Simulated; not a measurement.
# Ta₅N₆: Field gradients at the nuclei

The cell is a COD entry.

Space group P6_3/mcm (No. 193); a = 5.1760, c = 10.3530 Å, γ = 120.00°.

| site | Wyckoff | site symmetry | x | y | z |
| --- | --- | --- | --- | --- | --- |
| Ta1 | 4d | 3.2 | 0.3333 | 0.6667 | 0.0000 |
| Ta5 | 6g | m2m | 0.3200 | 0.0000 | 0.2500 |
| N | 12k | ..m | 0.3400 | 0.0000 | 0.6250 |

One atom of each set is listed.

The numbers come from a DFT calculation (PBE, plane waves and PAW, scalar-relativistic, 420 eV cutoff, Γ-centred 8×8×4 k-points, Fermi–Dirac smearing 0.02 eV).

V_zz is the principal component of the electric field gradient with the largest magnitude, η = (V_xx − V_yy)/V_zz and C_Q = eQV_zz/h. ν_Q = 3|C_Q|/[2I(2I − 1)].

181Ta: I = 7/2, Q = 3170 mb; ¹⁴N: I = 1, Q = 20.44 mb. Quadrupole moments are those of Pyykkö's year-2017 table.

Question: Which values are expected at the nuclei?

Answer: 

```tsv
site	atoms	first shell	C_Q (MHz)	η	ν_Q (MHz)
Ta1	4	6 N at 2.14 Å	-154	0.00	11.0
Ta5	6	6 N at 2.14–2.18 Å	-715	0.14	51.1
N	12	5 Ta at 2.14–2.18 Å	0.456	0.88	0.683
```

An axis of threefold or higher order runs through Ta1, so V_zz lies along it and η is zero.

At this cell the PBE pressure is 9 GPa, so with PBE the cell would grow if it were relaxed. The largest force is 0.9 eV/Å, so the atoms aren't at the calculated equilibrium and relaxing them would move these values. The run finds no gap above 0.1 eV (a metal, or nearly one), so the gradients can move by 10 % or more with the k-mesh. Without spin–orbit coupling the gradients at and beside Ta can be off by some per cent, at some sites by more. With these PAW files V_zz is typically within 2 to 3 % of all-electron values, but misses above 10 % occur on Ta.

The run behind this (22 atoms in its input) needed 6 s of wall time on 4 threads of AMD EPYC 9R45 (Zen 5), with a peak memory of 1.3 GiB. Launch command: `dft run input.yaml --threads 4 --pin off --max-ram 8192MiB --backend cpu --events-out ev --progress --plain --runs-dir out`. The host was shared, so the time is rough. The program was a development build.
